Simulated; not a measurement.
## LaSi2Ir2: competing structures

These are results of an electronic-structure code, DFT PBE, scalar-relativistic, plane waves, PAW, not measurements. All cells share a 420 eV cutoff and Γ-centred k meshes spaced at most about 0.3 Å⁻¹ (about 0.25 or finer for metals, 2π included). No spin polarisation.

Energies over the elements count from the elements' standard structures at the same level, with no fitted energy shifts.

Temperature and zero-point effects are left out. Larger cells and other orderings weren't all tried, so the list isn't exhaustive. These runs have no spin–orbit coupling, which can matter for Ir.

Invented guesses and database cells were relaxed alike, and ends that match in structure were merged. ΔE counts from the first row. Coordination counts Si atoms around Ir and La (those within 1.25 times the shortest such distance or 1.15 times the sum of covalent radii; a plus sign parts nearer from farther groups; a slash parts the counts of unlike sites). The ends were matched against large subsets of the Crystallography Open Database and the Materials Project, so a missing match doesn't prove that a structure is unreported.

```csv
#,reached from,type and space group,atoms,Å³/atom,coordination,ΔE (meV/atom),gap on mesh (eV),in databases
1,a cell as deposited in COD,"ThCr2Si2, I4/mmm (No. 139)",5,17.8,"La 8+2, Ir 4",0,0.00,COD
2,SrCu2Sb2 type (P4/nmm),P4/nmm (No. 129),10,17.8,"La 8+1, Ir 4/5",16,0.00,-
3,PrMn2Ge2 type (I4/mmm),I4/mmm (No. 139),5,18.4,"La 8, Ir 4",153,0.00,-
```

The lowest: Space group I4/mmm (No. 139), tetragonal, a = 4.140 Å, c = 10.376 Å. La has 8 Si at 3.21 Å, 8 Ir at 3.32 Å and 2 Si at 3.86 Å; Si has 4 Ir at 2.43 Å, 1 Si at 2.65 Å and 4 La at 3.21 Å; around Ir lie 4 Si at 2.43 Å, 4 Ir at 2.93 Å and 4 La at 3.32 Å. Its energy over the elements is −1.03 eV/atom. It is a structure that the Crystallography Open Database (COD) lists.

```
La Si Ir
1.0
    -2.07013    2.07013    5.18795
     2.07013   -2.07013    5.18795
     2.07013    2.07013   -5.18795
La Si Ir
1 2 2
Cartesian
  0.0000 0.0000 0.0000
  0.0000 0.0000 6.5124
  0.0000 0.0000 3.8635
  2.0701 0.0000 2.5940
  0.0000 2.0701 2.5940
```

The second: Space group P4/nmm (No. 129), tetragonal, a = 4.219 Å, c = 10.008 Å. La is surrounded by 8 Ir at 3.21–3.32 Å, 8 Si at 3.22–3.25 Å, 1 Ir at 3.70 Å and 1 Si at 3.85 Å; around Si on a site of symmetry 4mm lie 5 Ir at 2.46–2.47 Å and 4 La at 3.25 Å; around Si on a site of symmetry -4m2 lie 4 Ir at 2.46 Å, 4 Si at 2.98 Å and 4 La at 3.22 Å; Ir on a site of symmetry 4mm has 5 Si at 2.46 Å, 4 La at 3.21 Å and 1 La at 3.70 Å; 1 more site not described. Counting Si atoms around Ir and La, the first has La 8+2, Ir 4 and the second has La 8+1, Ir 4/5. Cells relaxed within their symmetry can be saddle points.

```
CELL_PARAMETERS angstrom
4.21860 0.00000 0.00000
0.00000 4.21860 0.00000
0.00000 0.00000 10.00827
ATOMIC_POSITIONS crystal
La 0.50000 0.00000 0.24343
La 0.00000 0.50000 0.75657
Si 0.50000 0.00000 0.62777
Si 0.00000 0.00000 0.00000
Si 0.00000 0.50000 0.37223
Si 0.50000 0.50000 0.00000
Ir 0.00000 0.50000 0.12613
Ir 0.50000 0.50000 0.50000
Ir 0.00000 0.00000 0.50000
Ir 0.50000 0.00000 0.87387
```

Some types were kept out of the candidates beforehand, so the set may lack a known form.
